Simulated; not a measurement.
# Run times of several calculations on SO3 with phosphorus replacing S

SO3 with phosphorus replacing S, cell charge -1. Cell: 64 atoms, space group P1, a = 12.400 Å, b = 8.120 Å, c = 9.310 Å, α = 90.00°, β = 109.83°, γ = 90.00°.

All runs are DFT with the program on 4 threads of Intel Xeon Platinum 8259CL CPU @ 2.50GHz (Skylake/Cascade Lake) (x86_64; 36 cores open to the job, memory cap 8.0 GiB, no GPU), a shared host.

(1) Rank the runs by wall time, shortest first.
A. single point at relaxed positions, r2SCAN, 500 eV, 2×3×2 k-points, smearing 0.01 eV
B. relaxation of the ions, PBE, 420 eV, 2×3×2 k-points, smearing 0.01 eV
C. single point, PBE, 420 eV, 2×3×2 k-points, smearing 0.01 eV

## Answers

(1) C (84 s, 4.7 GiB), A (3.3 min, 6.5 GiB), B (7.3 min, 5.3 GiB).
